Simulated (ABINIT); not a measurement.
Runs of ABINIT 10.8.3 (patched build) on MnO. Symmetry: Fm-3m, No. 225, cubic system. The conventional cell has a = 4.448 Å, b = 4.448 Å, c = 4.448 Å, α = 90.00°, β = 90.00°, γ = 90.00°. Mn (site symmetry m-3m) has 6 O at 2.22 Å as nearest neighbours. O (site symmetry m-3m) has 6 Mn at 2.22 Å as nearest neighbours. The cell is a database's computed one.

| task | level | potentials or basis | U | cell | k mesh | cutoff (eV) | cell freedom (optcell) | optimiser (ionmov) | cutoff smearing ecutsm (Ha) | force stop (Ha/bohr) | double counting (usepawu) | other keys | mesh quality | gap on the mesh (eV) | pressure (GPa) | moment (μB) | relaxed volume (Å³/atom) |
| --- | --- | --- | --- | --- | --- | --- | --- | --- | --- | --- | --- | --- | --- | --- | --- | --- | --- |
| relaxation of cell and atoms | PBEsol | PseudoDojo NC SR PBEsol v0.4.1 standard | - | relaxed | 8 × 8 × 8 | 1306 | 2 | 2 | 0.5 | 2e-05 | - | - | not flagged | none | 0.0 | 4.62 | 10.31 |
| Hund's J by linear response | LDA+U | JTH PAW LDA v2.0 | Mn d U = 4 eV | as given | 5 × 5 × 5 | 707 | - | - | - | - | 1 | - | coarse | 0.25 | (a) | 5.00 | - |
| single point | LDA | PseudoDojo NC SR LDA v0.4.1 standard | - | cell relaxed | 8 × 8 × 8 | 1306 | - | - | - | - | - | - | not flagged | none | 0.0 | 3.99 | - |
| relaxation of cell and atoms | LDA | PseudoDojo NC SR LDA v0.4.1 standard | - | relaxed | 8 × 8 × 8 | 1306 | 2 | 2 | 0.5 | 2e-05 | - | - | not flagged | none | 0.0 | 3.99 | 9.31 |
| Hubbard U by linear response | LDA+U | JTH PAW LDA v2.0 | Mn d U = 2 eV | as given | 5 × 5 × 5 | 920 | - | - | - | - | 1 | ecut_ha = 33.8; diemac = 2 | coarse | none | (c) | 4.96 | - |
| single point | PBEsol | PseudoDojo NC SR PBEsol v0.4.1 standard | - | cell relaxed | 8 × 8 × 8 | 1306 | - | - | - | - | - | - | not flagged | none | 0.0 | 4.62 | - |
| Hubbard U by linear response | RPBE+U | unnamed-code PAW PBE default generated set, frozen core | Mn d U = 4 eV | cell relaxed at zero pressure by an earlier run | 5 × 5 × 5 | 435 | - | - | 0.5 | - | 1 | - | coarse | 0.46 | 3.5 | 5.00 | - |
| relaxation of cell and atoms | RPBE | unnamed-code PAW PBE default generated set, frozen core | - | relaxed | 8 × 8 × 8 | 435 | 2 | 2 | 0.5 | 2e-05 | - | - | not flagged | none | 0.0 | (b) | 11.53 |

Alike in all rows: spin collinear, ferromagnetic start; smearing fermi-dirac 0.05 eV.

Task: Fill in the values left out.

Result: (a) -5.3; (b) 4.90; (c) -7.6.

Caveats: some runs use coarse meshes; a cell with one magnetic atom can't hold antiferromagnetic order, which such compounds often take; semilocal functionals often make such compounds metallic where correlation or magnetic order opens a gap, which also shifts bond lengths (some runs); the shifted atom has its images in every cell, so this scalar value isn't converged in cell size and belongs to these projectors alone (some runs); an odd mesh through Γ misses points on the zone boundary, where band edges often lie (some runs); the PAW data sets were made with another functional, which shifts forces and pressure a little (some runs); the atomic spheres overlap (some runs); the volume moved by over 15 % (some runs).

A gap of «none» marks a metal or a gap under the smearing width.

Time and hardware: 8 timed runs behind this (inputs of 2 atoms) took 16 s to 6.1 min of wall time each (median 3.6 min), on 1 to 4 threads or MPI ranks of various AMD EPYC and Arm Neoverse processors. For example: LDA single point, 16 s on 4 MPI ranks; PBEsol single point, 45 s on 4 MPI ranks; LDA cell relaxation, 3.2 min on 4 MPI ranks; RPBE cell relaxation, 4 min on one thread; PBEsol cell relaxation, 5.3 min on 4 MPI ranks. The times give a sense of scale, and aren't a controlled comparison. The hosts were shared with other jobs.
